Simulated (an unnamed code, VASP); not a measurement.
GaAs: VASP beside the unnamed code

File INCAR:

```
SYSTEM = GaAs
ALGO     = Normal         ! electronic algorithm
EDIFF    = 1E-6           ! SCF threshold, eV
ENCUT    = 520            ! plane-wave cutoff, eV
GGA      = PE             ! functional
ISIF     = 2              ! what is computed and relaxed
ISMEAR   = 0              ! smearing method
LASPH    = .TRUE.         ! aspherical terms in the spheres
LCHARG   = .FALSE.        ! write CHGCAR
LREAL    = .FALSE.        ! projectors in reciprocal space
LWAVE    = .FALSE.        ! write WAVECAR
NELM     = 60             ! most SCF steps
PREC     = Accurate       ! precision mode
SIGMA    = 0.012          ! smearing width, eV
```

The input KPOINTS:

```
k-points
0
G
  8 8 4
  0 0 0
```

The input POSCAR:

```
GaAs
1.0
    3.9935904432      0.0000000000      0.0000000000
   -1.9967952216      3.4585507761      0.0000000000
    0.0000000000      0.0000000000      6.5861091900
As Ga
2 2
Direct
    0.6666666667      0.3333333333      0.8740159000
    0.3333333333      0.6666666667      0.3740159000
    0.6666666667      0.3333333333      0.4999841000
    0.3333333333      0.6666666667      0.9999841000
```

input.yaml

```yaml
crystal:
  lattice:
    - [3.9935904432, 0.0, 0.0]
    - [-1.9967952216, 3.4585507761, 0.0]
    - [0.0, 0.0, 6.58610919]
  atoms:
    - { symbol: As, position: [0.6666666667, 0.3333333333, 0.8740159] }
    - { symbol: As, position: [0.3333333333, 0.6666666667, 0.3740159] }
    - { symbol: Ga, position: [0.6666666667, 0.3333333333, 0.4999841] }
    - { symbol: Ga, position: [0.3333333333, 0.6666666667, 0.9999841] }
hamiltonian:
  xc: pbe
  pseudopotentials: { kind: paw }
kpoints:
  mp_grid: { grid: [8, 8, 4] }
scf:
  occupations: { method: gaussian, width: 0.012 }
output:
  forces: true
  stress: true
  eigenvalues: true
  write_density: true
  write_potential: true
  elf: true
  volumetric_format: npy
```

Measurements of this composition are mostly on another form, of space group No. 216.

Alike in both runs: task single point; functional PBE; k mesh 8 × 8 × 4; occupations gaussian, width 0.012 eV; no spin polarisation.

|  | VASP | unnamed code |
| --- | --- | --- |
| version | VASP 6.6.1 | unnamed code |
| potentials or method | VASP PAW PBE potentials, release 64 (As, Ga_d) | unnamed-code PAW |
| plane-wave cutoff (eV) | 520 | 420 |
| valence electrons in the cell | 36 | 56 |

|  | VASP | unnamed code | unnamed code less VASP |
| --- | --- | --- | --- |
| gap on the k mesh at the Fermi level (eV) | 0.47 | 0.47 | -0.004 |
| least direct gap on the mesh (eV) | 0.47 | 0.47 | -0.004 |
| pressure (GPa) | 2.9 | 2.7 | -0.16 |
| largest component of the traceless stress (GPa) | 0.07 | 0.08 | +0.007 |
| rms of the force components (eV/Å) | 0.009 | 0.008 | -0.0005 |

Atom by atom the forces differ by 0.000 eV/Å (rms over components). The two sets of potentials don't hold the same shells in valence.

A k mesh can miss the band edges. PBE gaps usually lie below the measured ones, often by a third to a half.

How long it took:

- unnamed code: 6.6 s of wall time on 2 threads of an Intel Xeon at 2.5 GHz (Skylake/Cascade Lake), started by `dft run input.yaml --threads 2 --pin off --max-ram 5632MiB --backend cpu --events-out ev --progress --plain --runs-dir out`.

Each time is that of a single run on a shared host, so it is rough. A time includes anything else that the run computed. The unnamed code was a development build. These times show the scale of the cost.
